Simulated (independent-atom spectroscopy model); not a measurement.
**Ni₁₂P₅: neutron scattering length density**

Material: Ni₁₂P₅, density 7.795 g/cm³ (from a DFT-relaxed cell). Calculated from tabulated bound coherent scattering lengths (real part) and cross sections, with absorption scaled as 1/v; nuclear scattering only.

Wavelength 1.798 Å.

| Quantity | Value |
| --- | --- |
| Scattering length density | 8.15 × 10⁻⁶ Å⁻² |
| Critical q | 0.0202 Å⁻¹ |
| Absorption coefficient | 0.299 cm⁻¹ |
| Incoherent coefficient | 0.341 cm⁻¹ |
| N × coherent cross section (no crystal structure) | 0.962 cm⁻¹ |
| 1/e length, absorption and incoherent | 15.6 mm |
| X-ray scattering length density at Cu Kα (rₑNΣf₁, Henke) | 58.0 × 10⁻⁶ Å⁻² |
